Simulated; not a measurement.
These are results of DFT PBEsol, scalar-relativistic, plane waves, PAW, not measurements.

Settings: cutoff 420 eV, Γ-centred mesh 6×6×6 on the computed 3-atom cell, Gaussian smearing of 0.02 eV; no spin polarisation.

Structure with the computed forces (eV/Å) in the last three columns:

```xyz
3
Lattice="0.0000 3.8250 3.8250 3.8250 0.0000 3.8250 3.8250 3.8250 0.0000" Properties=species:S:1:pos:R:3:forces:R:3 pbc="T T T" pressure_GPa=0.21
Rb    1.9125    1.9125    1.9125    0.0000    0.0000    0.0980
Rb    5.7375    5.7375    5.7375    0.0000    0.0000    0.0980
S     0.0000    0.0000    0.0900    0.0000    0.0000   -0.1960
```

Stress tensor (GPa, compression positive):

```
0.22 0.00 0.00
0.00 0.22 0.00
0.00 0.00 0.18
```

The PBEsol single point behind this (3 atoms in its input) took 8.7 s of wall time on one thread (processor not recorded). The program was a development build.
